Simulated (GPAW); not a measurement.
# TiAl (P-6m2) in GPAW: notebook

Runs on TiAl. Level: PBEsol. Tasks: relaxation of cell and atoms.

Everything below comes from runs of GPAW 26.7.0. Logs are shortened: lines on timing, memory, paths and dates and some standing lists are left out, and cuts for length are marked. The log counts tension as positive stress, the text compression.

## 1. The structure

Symmetry: P-6m2, No. 187, hexagonal system. The conventional cell has a = 2.867 Å, b = 2.867 Å, c = 4.678 Å, α = 90.00°, β = 90.00°, γ = 120.00°. Ti (site symmetry -6m2) is surrounded by 6 Al at 2.87 Å and 6 Ti at 2.87 Å. Around Al (site symmetry -6m2) lie 6 Ti at 2.87 Å and 6 Al at 2.87 Å.

The cell comes from a database or a generator and needn't be the stable form of this composition.

## 2. Relaxation of cell and atoms, PBEsol

Contents of run.py:

```python
from ase import Atoms
from ase.filters import FrechetCellFilter
from ase.io import write
from ase.optimize import BFGS
from gpaw import GPAW, PW, setup_paths

setup_paths.insert(0, '.')

atoms = Atoms(['Ti', 'Al'],
              cell=[[2.8672622327, 0.0, 0.0],
                    [-1.4336311163, 2.4831219328, 0.0],
                    [0.0, 0.0, 4.678083]],
              scaled_positions=[[0.0, 0.0, 0.0],
                                [0.3333333333, 0.6666666667, 0.5]],
              pbc=True)

calc = GPAW(mode=PW(600),
            xc='PBEsol',
            kpts={'size': (9, 9, 5), 'gamma': True},
            occupations={'name': 'fermi-dirac', 'width': 0.05},
            nbands=17,
            convergence={'density': 1e-05, 'forces': 0.0001},
            maxiter=150,
            txt='gpaw.txt')
atoms.calc = calc
opt = BFGS(FrechetCellFilter(atoms), trajectory='relax.traj', logfile='-')
done = opt.run(fmax=0.02, steps=60)
calc.write('gs.gpw')
write('result.traj', atoms)
print('Converged:', done)
print('Cell:', atoms.cell.cellpar().round(4))
print('Volume:', round(atoms.get_volume(), 4))
print(atoms.get_scaled_positions().round(5))
```

Potentials or basis: PAW data sets generated in the run's folder for this functional, pw.

The run is started by

```
$ gpaw-setup -f PBEsol Al Ti
$ OMP_NUM_THREADS=1 python run.py
```

gpaw.txt:

```text
__  _  _
 | _ |_)|_||  |
 |__||  | ||/\| - 26.7.0

Input parameters:
  mode=PW(ecut=600.0),
  convergence={'density': 1e-05, 'forces': 0.0001},
  kpts=MonkhorstPack(size=(9, 9, 5), gamma=True),
  maxiter=150,
  nbands=17,
  occupations=Occupations(name='fermi-dirac', width=0.05),
  xc=XC(name='PBEsol')

Diagonalizing LCAO Hamiltonian
Converting LCAO to pw mode

        Al

       Ti

Atoms  # Å, Bohr magnetons
|   | symbol |         x |        y |        z |    initial magnetic moments |
|---|--------|-----------|----------|----------|-----------------------------|
| 0 |     Ti |  0.000000 | 0.000000 | 0.000000 | ( 0.0000,  0.0000,  0.0000) |
| 1 |     Al | -0.000000 | 1.655415 | 2.339041 | ( 0.0000,  0.0000,  0.0000) |

Unit cell  # Å
| periodic |         x |        y |        z |  lengths |     angles |
|----------|-----------|----------|----------|----------|------------|
|      yes |  2.867262 | 0.000000 | 0.000000 | 2.867262 |  90.000000 |
|      yes | -1.433631 | 2.483122 | 0.000000 | 2.867262 |  90.000000 |
|      yes |  0.000000 | 0.000000 | 4.678083 | 4.678083 | 120.000000 |

Number of symmetries: 12
Symmetry operations  # r_c * U_cc + t_c -> r_c
|    | kind |            matrix            |
|----|------|------------------------------|
|  0 |  σ   |  1, 1, 0,  0,-1, 0,  0, 0, 1 |
|  1 |  C2  |  1, 1, 0,  0,-1, 0,  0, 0,-1 |
|  2 |  E   |  1, 0, 0,  0, 1, 0,  0, 0, 1 |
|  3 |  σ   |  1, 0, 0,  0, 1, 0,  0, 0,-1 |
|  4 |  C3  |  0, 1, 0, -1,-1, 0,  0, 0, 1 |
|  5 |  S3  |  0, 1, 0, -1,-1, 0,  0, 0,-1 |
|  6 |  σ   |  0,-1, 0, -1, 0, 0,  0, 0, 1 |
|  7 |  C2  |  0,-1, 0, -1, 0, 0,  0, 0,-1 |
|  8 |  σ   | -1, 0, 0,  1, 1, 0,  0, 0, 1 |
|  9 |  C2  | -1, 0, 0,  1, 1, 0,  0, 0,-1 |
| 10 |  C3  | -1,-1, 0,  1, 0, 0,  0, 0, 1 |
| 11 |  S3  | -1,-1, 0,  1, 0, 0,  0, 0,-1 |
[... 175 lines left out ...]
|          5 |         5.168 |     2.000 |
|          6 |         5.609 |     2.000 |
|          7 |         8.768 |     0.000 |
|          8 |         8.768 |     0.000 |
|          9 |        10.243 |     0.000 |
|         10 |        10.243 |     0.000 |
|         11 |        11.365 |     0.000 |
|         12 |        20.318 |     0.000 |
|         13 |        20.318 |     0.000 |
|         14 |        21.009 |     0.000 |
|        ... |               |           |
|         16 |        21.527 |     0.000 |

No gap
No difference between direct/indirect transitions

Stress tensor  # eV/Ang^3
|         x |         y |        z |
|-----------|-----------|----------|
|  0.017554 | -0.000000 | 0.000000 |
| -0.000000 |  0.017554 | 0.000000 |
|  0.000000 |  0.000000 | 0.021938 |

Forces  # eV/Ang
|        x |       y |       z |
|----------|---------|---------|
|  0.00000 | 0.00000 | 0.00000 |  # Ti   0
| -0.00000 | 0.00000 | 0.00000 |  # Al   1

Interpolating wave functions to new cell

        Al

       Ti

Atoms  # Å, Bohr magnetons
|   | symbol |         x |        y |        z |    initial magnetic moments |
|---|--------|-----------|----------|----------|-----------------------------|
| 0 |     Ti |  0.000000 | 0.000000 | 0.000000 | ( 0.0000,  0.0000,  0.0000) |
| 1 |     Al | -0.000000 | 1.651962 | 2.332946 | ( 0.0000,  0.0000,  0.0000) |

Unit cell  # Å
| periodic |         x |        y |        z |  lengths |     angles |
|----------|-----------|----------|----------|----------|------------|
|      yes |  2.861281 | 0.000000 | 0.000000 | 2.861281 |  90.000000 |
|      yes | -1.430641 | 2.477942 | 0.000000 | 2.861281 |  90.000000 |
|      yes |  0.000000 | 0.000000 | 4.665891 | 4.665891 | 120.000000 |

Number of symmetries: 12
Symmetry operations  # r_c * U_cc + t_c -> r_c
|    | kind |            matrix            |
|----|------|------------------------------|
|  0 |  σ   |  1, 1, 0,  0,-1, 0,  0, 0, 1 |
|  1 |  C2  |  1, 1, 0,  0,-1, 0,  0, 0,-1 |
|  2 |  E   |  1, 0, 0,  0, 1, 0,  0, 0, 1 |
|  3 |  σ   |  1, 0, 0,  0, 1, 0,  0, 0,-1 |
|  4 |  C3  |  0, 1, 0, -1,-1, 0,  0, 0, 1 |
|  5 |  S3  |  0, 1, 0, -1,-1, 0,  0, 0,-1 |
|  6 |  σ   |  0,-1, 0, -1, 0, 0,  0, 0, 1 |
|  7 |  C2  |  0,-1, 0, -1, 0, 0,  0, 0,-1 |
|  8 |  σ   | -1, 0, 0,  1, 1, 0,  0, 0, 1 |
|  9 |  C2  | -1, 0, 0,  1, 1, 0,  0, 0,-1 |
| 10 |  C3  | -1,-1, 0,  1, 0, 0,  0, 0, 1 |
| 11 |  S3  | -1,-1, 0,  1, 0, 0,  0, 0,-1 |
[... 174 lines left out ...]
|          5 |         5.230 |     2.000 |
|          6 |         5.676 |     2.000 |
|          7 |         8.843 |     0.000 |
|          8 |         8.843 |     0.000 |
|          9 |        10.332 |     0.000 |
|         10 |        10.332 |     0.000 |
|         11 |        11.472 |     0.000 |
|         12 |        20.433 |     0.000 |
|         13 |        20.433 |     0.000 |
|         14 |        21.146 |     0.000 |
|        ... |               |           |
|         16 |        21.642 |     0.000 |

No gap
No difference between direct/indirect transitions

Stress tensor  # eV/Ang^3
|         x |         y |        z |
|-----------|-----------|----------|
|  0.013564 | -0.000000 | 0.000000 |
| -0.000000 |  0.013564 | 0.000000 |
|  0.000000 |  0.000000 | 0.016790 |

Forces  # eV/Ang
|        x |        y |       z |
|----------|----------|---------|
| -0.00000 | -0.00000 | 0.00000 |  # Ti   0
| -0.00000 | -0.00000 | 0.00000 |  # Al   1

Interpolating wave functions to new cell

        Al

       Ti

Atoms  # Å, Bohr magnetons
|   | symbol |         x |         y |        z |    initial magnetic moments |
|---|--------|-----------|-----------|----------|-----------------------------|
| 0 |     Ti |  0.000000 | -0.000000 | 0.000000 | ( 0.0000,  0.0000,  0.0000) |
| 1 |     Al | -0.000000 |  1.640768 | 2.313395 | ( 0.0000,  0.0000,  0.0000) |

Unit cell  # Å
| periodic |         x |         y |        z |  lengths |     angles |
|----------|-----------|-----------|----------|----------|------------|
|      yes |  2.841894 |  0.000000 | 0.000000 | 2.841894 |  90.000000 |
|      yes | -1.420947 |  2.461153 | 0.000000 | 2.841894 |  90.000000 |
|      yes | -0.000000 | -0.000000 | 4.626789 | 4.626789 | 120.000000 |

Number of symmetries: 12
Symmetry operations  # r_c * U_cc + t_c -> r_c
|    | kind |            matrix            |
|----|------|------------------------------|
|  0 |  σ   |  1, 1, 0,  0,-1, 0,  0, 0, 1 |
|  1 |  C2  |  1, 1, 0,  0,-1, 0,  0, 0,-1 |
|  2 |  E   |  1, 0, 0,  0, 1, 0,  0, 0, 1 |
|  3 |  σ   |  1, 0, 0,  0, 1, 0,  0, 0,-1 |
|  4 |  C3  |  0, 1, 0, -1,-1, 0,  0, 0, 1 |
|  5 |  S3  |  0, 1, 0, -1,-1, 0,  0, 0,-1 |
|  6 |  σ   |  0,-1, 0, -1, 0, 0,  0, 0, 1 |
|  7 |  C2  |  0,-1, 0, -1, 0, 0,  0, 0,-1 |
|  8 |  σ   | -1, 0, 0,  1, 1, 0,  0, 0, 1 |
|  9 |  C2  | -1, 0, 0,  1, 1, 0,  0, 0,-1 |
| 10 |  C3  | -1,-1, 0,  1, 0, 0,  0, 0, 1 |
| 11 |  S3  | -1,-1, 0,  1, 0, 0,  0, 0,-1 |
[... 175 lines left out ...]
|          5 |         5.433 |     2.000 |
|          6 |         5.898 |     2.000 |
|          7 |         9.090 |     0.000 |
|          8 |         9.090 |     0.000 |
|          9 |        10.624 |     0.000 |
|         10 |        10.624 |     0.000 |
|         11 |        11.825 |     0.000 |
|         12 |        20.805 |     0.000 |
|         13 |        20.805 |     0.000 |
|         14 |        21.602 |     0.000 |
|        ... |               |           |
|         16 |        22.019 |     0.000 |

No gap
No difference between direct/indirect transitions

Stress tensor  # eV/Ang^3
|         x |         y |         z |
|-----------|-----------|-----------|
| -0.000114 |  0.000000 |  0.000000 |
|  0.000000 | -0.000114 |  0.000000 |
|  0.000000 |  0.000000 | -0.000940 |

Forces  # eV/Ang
|        x |       y |       z |
|----------|---------|---------|
| -0.00000 | 0.00000 | 0.00000 |  # Ti   0
|  0.00000 | 0.00000 | 0.00000 |  # Al   1

# Writing to gs.gpw (mode='')
```

Run time: 51 s. Hardware: 1 thread of Intel Xeon Platinum 8259CL at 2.50GHz (Skylake/Cascade Lake), shared host; peak memory 0.17 GiB.

Results:

- Free energy: -11.7709 eV
- Relaxed volume: 16.18 Å³/atom
- Relaxed cell: a = 2.842 Å, b = 2.842 Å, c = 4.627 Å, α = 90.00°, β = 90.00°, γ = 120.00°
- Space group after relaxing (to 0.05 Å): P-6m2 (No. 187)
- Energy gained by relaxing: 3.3 meV/atom
- Ionic steps: 3
- Pressure after relaxing: 0.1 GPa
- Band gap on the k mesh: none (metal or under the smearing width)

Stress tensor (GPa, compression positive):
```
0.02 0.00 0.00
0.00 0.02 0.00
0.00 0.00 0.15
```

The path:
```tsv
step	energy change (eV)	largest force (eV/Å)	pressure (GPa)	volume (Å³)
1	0.0000	0.0000	-3.05	33.31
2	-0.0033	0.0000	-2.35	33.08
3	-0.0067	0.0000	0.06	32.36
```

Final structure:
```
CELL_PARAMETERS angstrom
2.84189 0.00000 0.00000
-1.42095 2.46115 0.00000
0.00000 0.00000 4.62679
ATOMIC_POSITIONS crystal
Ti 0.00000 0.00000 0.00000
Al 0.33333 0.66667 0.50000
```

Caveat: the real-space grid changes only in steps as the cell moves.

## 3. Relaxation of cell and atoms, PBEsol, target pressure 2 GPa, at which the enthalpy is minimised

Edit run.py of step 2 so:

```diff
@@ -4,2 +4,3 @@
 from ase.optimize import BFGS
+from ase.units import GPa
 from gpaw import GPAW, PW, setup_paths
@@ -25,3 +26,3 @@
 atoms.calc = calc
-opt = BFGS(FrechetCellFilter(atoms), trajectory='relax.traj', logfile='-')
+opt = BFGS(FrechetCellFilter(atoms, scalar_pressure=2 * GPa), trajectory='relax.traj', logfile='-')
 done = opt.run(fmax=0.02, steps=60)
```

Potentials or basis: PAW data sets generated in the run's folder for this functional, pw.

The run is started by

```
$ gpaw-setup -f PBEsol Al Ti
$ OMP_NUM_THREADS=1 python run.py
```

gpaw.txt:

```text
__  _  _
 | _ |_)|_||  |
 |__||  | ||/\| - 26.7.0

Input parameters:
  mode=PW(ecut=600.0),
  convergence={'density': 1e-05, 'forces': 0.0001},
  kpts=MonkhorstPack(size=(9, 9, 5), gamma=True),
  maxiter=150,
  nbands=17,
  occupations=Occupations(name='fermi-dirac', width=0.05),
  xc=XC(name='PBEsol')

Diagonalizing LCAO Hamiltonian
Converting LCAO to pw mode

        Al

       Ti

Atoms  # Å, Bohr magnetons
|   | symbol |         x |        y |        z |    initial magnetic moments |
|---|--------|-----------|----------|----------|-----------------------------|
| 0 |     Ti |  0.000000 | 0.000000 | 0.000000 | ( 0.0000,  0.0000,  0.0000) |
| 1 |     Al | -0.000000 | 1.655415 | 2.339041 | ( 0.0000,  0.0000,  0.0000) |

Unit cell  # Å
| periodic |         x |        y |        z |  lengths |     angles |
|----------|-----------|----------|----------|----------|------------|
|      yes |  2.867262 | 0.000000 | 0.000000 | 2.867262 |  90.000000 |
|      yes | -1.433631 | 2.483122 | 0.000000 | 2.867262 |  90.000000 |
|      yes |  0.000000 | 0.000000 | 4.678083 | 4.678083 | 120.000000 |

Number of symmetries: 12
Symmetry operations  # r_c * U_cc + t_c -> r_c
|    | kind |            matrix            |
|----|------|------------------------------|
|  0 |  σ   |  1, 1, 0,  0,-1, 0,  0, 0, 1 |
|  1 |  C2  |  1, 1, 0,  0,-1, 0,  0, 0,-1 |
|  2 |  E   |  1, 0, 0,  0, 1, 0,  0, 0, 1 |
|  3 |  σ   |  1, 0, 0,  0, 1, 0,  0, 0,-1 |
|  4 |  C3  |  0, 1, 0, -1,-1, 0,  0, 0, 1 |
|  5 |  S3  |  0, 1, 0, -1,-1, 0,  0, 0,-1 |
|  6 |  σ   |  0,-1, 0, -1, 0, 0,  0, 0, 1 |
|  7 |  C2  |  0,-1, 0, -1, 0, 0,  0, 0,-1 |
|  8 |  σ   | -1, 0, 0,  1, 1, 0,  0, 0, 1 |
[... 191 lines left out ...]
No gap
No difference between direct/indirect transitions

Stress tensor  # eV/Ang^3
|         x |         y |        z |
|-----------|-----------|----------|
|  0.017554 | -0.000000 | 0.000000 |
| -0.000000 |  0.017554 | 0.000000 |
|  0.000000 |  0.000000 | 0.021938 |

Forces  # eV/Ang
|       x |        y |       z |
|---------|----------|---------|
| 0.00000 | -0.00000 | 0.00000 |  # Ti   0
| 0.00000 | -0.00000 | 0.00000 |  # Al   1

Interpolating wave functions to new cell

        Al

[... 474 lines left out ...]

        Al

       Ti

Atoms  # Å, Bohr magnetons
|   | symbol |         x |        y |        z |    initial magnetic moments |
|---|--------|-----------|----------|----------|-----------------------------|
| 0 |     Ti |  0.000000 | 0.000000 | 0.000000 | ( 0.0000,  0.0000,  0.0000) |
| 1 |     Al | -0.000000 | 1.631359 | 2.301769 | ( 0.0000,  0.0000,  0.0000) |

Unit cell  # Å
| periodic |         x |        y |         z |  lengths |     angles |
|----------|-----------|----------|-----------|----------|------------|
|      yes |  2.825597 | 0.000000 | -0.000000 | 2.825597 |  90.000000 |
|      yes | -1.412798 | 2.447039 |  0.000000 | 2.825597 |  90.000000 |
|      yes |  0.000000 | 0.000000 |  4.603538 | 4.603538 | 120.000000 |

Number of symmetries: 12
Symmetry operations  # r_c * U_cc + t_c -> r_c
|    | kind |            matrix            |
|----|------|------------------------------|
|  0 |  σ   |  1, 1, 0,  0,-1, 0,  0, 0, 1 |
|  1 |  C2  |  1, 1, 0,  0,-1, 0,  0, 0,-1 |
|  2 |  E   |  1, 0, 0,  0, 1, 0,  0, 0, 1 |
|  3 |  σ   |  1, 0, 0,  0, 1, 0,  0, 0,-1 |
|  4 |  C3  |  0, 1, 0, -1,-1, 0,  0, 0, 1 |
|  5 |  S3  |  0, 1, 0, -1,-1, 0,  0, 0,-1 |
|  6 |  σ   |  0,-1, 0, -1, 0, 0,  0, 0, 1 |
|  7 |  C2  |  0,-1, 0, -1, 0, 0,  0, 0,-1 |
|  8 |  σ   | -1, 0, 0,  1, 1, 0,  0, 0, 1 |
[... 192 lines left out ...]
Stress tensor  # eV/Ang^3
|         x |         y |         z |
|-----------|-----------|-----------|
| -0.011441 |  0.000000 |  0.000000 |
|  0.000000 | -0.011441 |  0.000000 |
|  0.000000 |  0.000000 | -0.014248 |

Forces  # eV/Ang
|        x |        y |       z |
|----------|----------|---------|
| -0.00000 |  0.00000 | 0.00000 |  # Ti   0
|  0.00000 | -0.00000 | 0.00000 |  # Al   1

Interpolating wave functions to new cell

        Al

       Ti

Atoms  # Å, Bohr magnetons
|   | symbol |         x |        y |        z |    initial magnetic moments |
|---|--------|-----------|----------|----------|-----------------------------|
| 0 |     Ti |  0.000000 | 0.000000 | 0.000000 | ( 0.0000,  0.0000,  0.0000) |
| 1 |     Al | -0.000000 | 1.631249 | 2.302899 | ( 0.0000,  0.0000,  0.0000) |

Unit cell  # Å
| periodic |         x |        y |         z |  lengths |     angles |
|----------|-----------|----------|-----------|----------|------------|
|      yes |  2.825405 | 0.000000 | -0.000000 | 2.825405 |  90.000000 |
|      yes | -1.412703 | 2.446873 |  0.000000 | 2.825405 |  90.000000 |
|      yes |  0.000000 | 0.000000 |  4.605799 | 4.605799 | 120.000000 |

Number of symmetries: 12
Symmetry operations  # r_c * U_cc + t_c -> r_c
|    | kind |            matrix            |
|----|------|------------------------------|
|  0 |  σ   |  1, 1, 0,  0,-1, 0,  0, 0, 1 |
|  1 |  C2  |  1, 1, 0,  0,-1, 0,  0, 0,-1 |
|  2 |  E   |  1, 0, 0,  0, 1, 0,  0, 0, 1 |
|  3 |  σ   |  1, 0, 0,  0, 1, 0,  0, 0,-1 |
|  4 |  C3  |  0, 1, 0, -1,-1, 0,  0, 0, 1 |
|  5 |  S3  |  0, 1, 0, -1,-1, 0,  0, 0,-1 |
|  6 |  σ   |  0,-1, 0, -1, 0, 0,  0, 0, 1 |
|  7 |  C2  |  0,-1, 0, -1, 0, 0,  0, 0,-1 |
|  8 |  σ   | -1, 0, 0,  1, 1, 0,  0, 0, 1 |
[... 191 lines left out ...]
Stress tensor  # eV/Ang^3
|         x |         y |         z |
|-----------|-----------|-----------|
| -0.011275 |  0.000000 |  0.000000 |
|  0.000000 | -0.011275 |  0.000000 |
|  0.000000 |  0.000000 | -0.013608 |

Forces  # eV/Ang
|        x |       y |       z |
|----------|---------|---------|
| -0.00000 | 0.00000 | 0.00000 |  # Ti   0
| -0.00000 | 0.00000 | 0.00000 |  # Al   1

# Writing to gs.gpw (mode='')
```

stdout:

```text
Step          Energy          fmax
BFGS:    0      -11.348883        0.573223
BFGS:    1      -11.358205        0.428093
BFGS:    2      -11.368334        0.051807
BFGS:    3      -11.368560        0.028089
BFGS:    4      -11.368627        0.019232
Converged: True
Cell: [  2.8254   2.8254   4.6058  90.      90.     120.    ]
Volume: 31.8418
[[0.      0.      0.     ]
 [0.33333 0.66667 0.5    ]]
```

It took 64 s on 1 thread of Intel Xeon Platinum 8259CL at 2.50GHz (Skylake/Cascade Lake), shared host; peak memory 0.21 GiB.

What came out:

```
Free energy                                            : -11.7661 eV
Relaxed volume                                         : 15.92 Å³/atom
Relaxed cell                                           : a = 2.825 Å, b = 2.825 Å, c = 4.606 Å, α = 90.00°, β = 90.00°, γ = 120.00°
Space group after relaxing (to 0.05 Å)                 : P-6m2 (No. 187)
Energy change on relaxing (the enthalpy is what falls) : -1.2 meV/atom
Ionic steps                                            : 5
Pressure after relaxing                                : 1.9 GPa
Band gap on the k mesh                                 : none (metal or under the smearing width)
```

Stress tensor (GPa, compression positive):
```
1.81 0.00 0.00
0.00 1.81 0.00
0.00 0.00 2.18
```

Step by step:
| step | energy change (eV) | largest force (eV/Å) | pressure (GPa) | volume (Å³) |
| --- | --- | --- | --- | --- |
| 1 | 0.0000 | 0.0000 | -3.05 | 33.31 |
| 2 | -0.0049 | 0.0000 | -1.88 | 32.93 |
| 3 | -0.0013 | 0.0000 | 2.17 | 31.78 |
| 4 | -0.0021 | 0.0000 | 1.98 | 31.83 |
| 5 | -0.0024 | 0.0000 | 1.93 | 31.84 |

Final structure:
```
Ti Al
1.0
     2.82541    0.00000    0.00000
    -1.41270    2.44687    0.00000
     0.00000    0.00000    4.60580
Ti Al
1 1
Direct
  0.00000 0.00000 0.00000
  0.33333 0.66667 0.50000
```

Levels at points of the mesh, in eV from the Fermi level:
```
           k point  band 4  band 5  band 6  band 7  band 8  band 9  band 10  band 11
(0.00, 0.00, 0.00)  -32.14   -9.20   -2.37   -1.90    1.33    1.33     2.91     2.91
```

Caveat: the real-space grid changes only in steps as the cell moves.
